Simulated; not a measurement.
PbO (Litharge) under changes of volume

One of the cells (19.940 Å³/atom); the others are scaled copies at fixed shape and fractional positions:

```
CELL_PARAMETERS angstrom
3.99000 0.00000 0.00000
0.00000 3.99000 0.00000
0.00000 0.00000 5.01000
ATOMIC_POSITIONS crystal
Pb 0.50000 0.00000 0.76000
Pb 0.00000 0.50000 0.24000
O 0.50000 0.50000 0.00000
O 0.00000 0.00000 0.00000
```

- Program: an electronic-structure code
- Functional: PBE
- Potentials or basis: built-in PAW
- Cutoff: 420 eV (not typed: the program's choice for these potentials)
- k mesh: 7 × 7 × 6
- Occupations: fermi-dirac, width 0.05 eV
- Spin: spin-orbit coupling, no magnetisation

| volume (Å³/atom) | energy over the lowest point (meV/atom) | pressure (GPa) | gap on the mesh (eV) | largest force (eV/Å) |
| --- | --- | --- | --- | --- |
| 18.744 | 48.07 | 8.9 | 1.23 | 0.889 |
| 19.142 | 28.87 | 6.6 | 1.27 | 0.579 |
| 19.541 | 14.97 | 4.6 | 1.31 | 0.292 |
| 19.940 | ? | ? | ? | ? |
| 20.339 | 1.01 | 1.1 | 1.37 | 0.220 |
| 20.738 | 0.00 | -0.3 | 1.39 | 0.449 |
| 21.136 | 2.47 | -1.6 | 1.42 | 0.660 |

What does the run at 19.940 Å³/atom give?

Energy over the lowest point 5.85 meV/atom; pressure 2.8 GPa; gap on the mesh 1.34 eV; largest force 0.026 eV/Å.

Worked out: A Birch-Murnaghan fit of order 3 (a polynomial in V^(-2/3)) to the other rows has its minimum at 20.65 Å³/atom with B0 = V·E''(V) = 73 GPa and B' = 4.6 at fixed shape and positions, which overstates the stiffness. It gives 5.84 meV/atom at 19.940 Å³/atom, against the run's 5.85, and -dE/dV = 2.8 GPa, against 2.8. A straight line through the other rows of the gap, of slope 1.55 eV per unit of ln V, gives 1.33 eV, against the run's 1.34.

Energies are extrapolated to zero smearing.

Caveats: odd divisions of the mesh miss points on the zone boundary, where band edges often lie, so the gap on the mesh can be too wide.

A mesh can miss the band edges.

Run times: 7 timed runs behind this (PBE single point with spin-orbit coupling; inputs of 4 atoms) took 22 to 43 s of wall time each (median 38 s), on 2 threads of Arm Neoverse N1. Launch command: `dft run input.yaml --threads 2 --pin off --max-ram 5120MiB --backend cpu --events-out ev --progress --plain --runs-dir out`. The hosts were shared with other jobs. The program was a development build.
